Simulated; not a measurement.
Crystal: MnO2.

```xyz
3
Lattice="2.8566 0.0000 0.0000 -1.4283 2.4739 0.0000 0.0000 0.0000 4.6014" Properties=species:S:1:pos:R:3 pbc="T T T"
Mn    0.0000    0.0000    2.3007
O     0.0000    1.6492    3.2499
O     1.4283    0.8246    1.3515
```

Measurements of this composition are mostly on another form, of space group No. 136.

Base run:

* Program: an electronic-structure code
* Functional: r2SCAN
* Potentials or basis: all-electron LAPW, scalar-relativistic
* Cutoff: 418 eV (chosen from the basis error)
* Basis error allowed: 0.002 eV/atom
* k mesh: 11 × 11 × 6
* Occupations: fermi-dirac, width 0.05 eV
* Spin: collinear spin, ferromagnetic start
* Starting moments: [4.0, 0.0, 0.0] μB

Its results: band gap on the k mesh 1.96 eV, indirect (least direct gap 2.05 eV); pressure -0.9 GPa; net moment 3.00 μB per cell; site moments Mn +2.81; O +0.02 μB; largest force 0.089 eV/Å.

Question: After a change of settings the same cell gave: band gap on the k mesh 0.75 eV, indirect (least direct gap 0.80 eV); pressure -2.1 GPa; net moment 3.00 μB per cell; site moments Mn +2.72; O +0.05 μB; largest force 0.161 eV/Å. Which change was it?
A. functional from r2SCAN to PBEsol
B. functional from r2SCAN to PBE
C. functional from r2SCAN to LDA

Answer: A.

r2SCAN gives the wider gap, since meta-GGAs in the generalised Kohn-Sham scheme recover part of the derivative discontinuity.

Caveats: a cell with one magnetic atom can't hold antiferromagnetic order, which such compounds often take.

Wall-clock times with 3 atoms in the input: PBE band structure, 94 s; PBEsol band structure, 1.7 min; LDA band structure, 1.7 min; r2SCAN band structure, 2 min. They ran on 4 threads of Intel Xeon at 2.5 GHz (Skylake/Cascade Lake). Launch command: `dft run input.yaml --threads 4 --pin off --max-ram 12288MiB --backend cpu --events-out ev --progress --plain --runs-dir out`. This isn't a like-for-like benchmark. The hosts were shared, and the program was a development build.
